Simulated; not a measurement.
**BeH2O2: a ladder of calculations**

Cell of run 1: a structure deposited in the COD, taken as it stands.

Space group P2_12_12_1 (No. 19); a = 4.5260, b = 4.6318, c = 7.0192 Å.

| site | Wyckoff | site symmetry | x | y | z |
| --- | --- | --- | --- | --- | --- |
| Be | 4a | 1 | 0.0327 | 0.7056 | 0.6270 |
| H5 | 4a | 1 | 0.2734 | 0.0949 | 0.5643 |
| H9 | 4a | 1 | 0.3528 | 0.4303 | 0.7805 |
| O13 | 4a | 1 | 0.1894 | 0.1063 | 0.0454 |
| O17 | 4a | 1 | 0.1522 | 0.4145 | 0.7286 |

One atom of each set is listed.

Relaxed positions (PBE, cell held):

Be (0.0424, 0.6925, 0.6261)
H5 (0.2755, 0.0900, 0.5793)
H9 (0.3537, 0.4106, 0.7849)
O13 (0.1717, 0.1139, 0.0566)
O17 (0.1565, 0.3939, 0.7253)

All runs are DFT with the program (plane waves and PAW, scalar-relativistic unless spin–orbit coupling is named, Γ-centred meshes, Fermi–Dirac smearing where given) in this cell.

Run 1: PBE, atoms as given; 420 eV, 5×5×3 k-points, smearing 0.02 eV.
Run 2: PBE, atoms relaxed; 420 eV, 5×5×3 k-points, smearing 0.02 eV.
Run 3: r2SCAN, at the relaxed atoms; 500 eV, 5×5×3 k-points, smearing 0.02 eV.

```csv
run,H5 V_zz (η),O13 V_zz (η),O17 V_zz (η)
1,4.42 (0.05),10.60 (0.50),10.82 (0.50)
```

The results of the other runs, out of order. V_zz in 10²¹ V/m²; 3 of the 5 sets of like atoms are followed.

```csv
result,H5 V_zz (η),O13 V_zz (η),O17 V_zz (η)
A,3.28 (0.06),10.38 (0.48),10.28 (0.46)
B,3.37 (0.05),9.93 (0.53),9.81 (0.50)
```

Q: Which result belongs to which run?

A: A is run 3, B is run 2. Taken one at a time, the positions of the atoms (as given or relaxed) move the tensors on these sites by up to 1.34 (largest principal value of the change, on O17), the functional (r2SCAN with its higher cutoff) by 0.48 (O17).

In runs 1, 3 the atoms aren't at the calculated equilibrium (largest force 1.1, 0.43 eV/Å).

Run times: 3 timed runs behind this (inputs of 20 atoms) needed 23 to 59 s of wall time each, on one thread of Arm Neoverse V1. Launch command: `dft run input.yaml --threads 1 --pin off --max-ram 2560MiB --backend cpu --events-out ev --progress --plain --runs-dir out`. The hosts were shared with other jobs. The program was a development build.
